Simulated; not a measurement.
VH: the effect of fixed moment

The system is VH.

```
V H
1.0
     0.00000    1.96375    1.96375
     1.96375    0.00000    1.96375
     1.96375    1.96375    0.00000
V H
1 1
Direct
  0.00000 0.00000 0.00000
  0.50000 0.50000 0.50000
```

The cell comes from a database or a generator and needn't be the stable form of this composition.

Alike in all runs:

| Item | Value |
| --- | --- |
| Program | unnamed code |
| Task | single point |
| Functional | PBE |
| Potentials or basis | built-in PAW |
| Cutoff | 420 eV (not typed: the program's choice for these potentials) |
| k mesh | 10 × 10 × 10 |
| Occupations | fermi-dirac, width 0.05 eV |

```tsv
fixed moment	spin	starting moments	energy over the lowest run (meV/atom)	pressure (GPa)
0	collinear spin, program default start	-	0.0	2.8
0.5	collinear spin, ferromagnetic start	[0.5, 0.0] μB	19.3	3.4
1	collinear spin, ferromagnetic start	[1.0, 0.0] μB	68.3	5.7
1.5	collinear spin, ferromagnetic start	[1.5, 0.0] μB	152.5	10.4
2	collinear spin, ferromagnetic start	[2.0, 0.0] μB	270.0	16.4
2.5	collinear spin, ferromagnetic start	[2.5, 0.0] μB	457.9	25.1
3	collinear spin, ferromagnetic start	[3.0, 0.0] μB	725.9	37.0
4	collinear spin, ferromagnetic start	[4.0, 0.0] μB	?	?
```

Q: What does the run with fixed moment 4 give?

A: Energy over the lowest run 1433.8 meV/atom; pressure 64.1 GPa.

Worked out: A parabola through the other rows of the energy over the lowest run, of slope 710 meV/atom per unit of fixed moment there, extrapolates to 1324.7 meV/atom, against the run's 1433.8. A parabola through the other rows of the pressure, of slope 32.9 GPa per unit of fixed moment there, extrapolates to 65.2 GPa, against the run's 64.1.

Caveats: the total moment is fixed, so each spin has its own Fermi level; the thresholds are loose for stress; the pressure on the cell as given is tens of GPa (some runs).

Cost: 8 timed runs behind this (PBE single point; inputs of 2 atoms) took 0.43 to 0.98 s of wall time each (median 0.74 s), on 2 threads of Arm Neoverse V2. Launch command: `dft run input.yaml --threads 2 --pin off --max-ram 5632MiB --backend cpu --events-out ev --progress --plain --runs-dir out`. The hosts were shared, so the times are rough. The program was a development build.
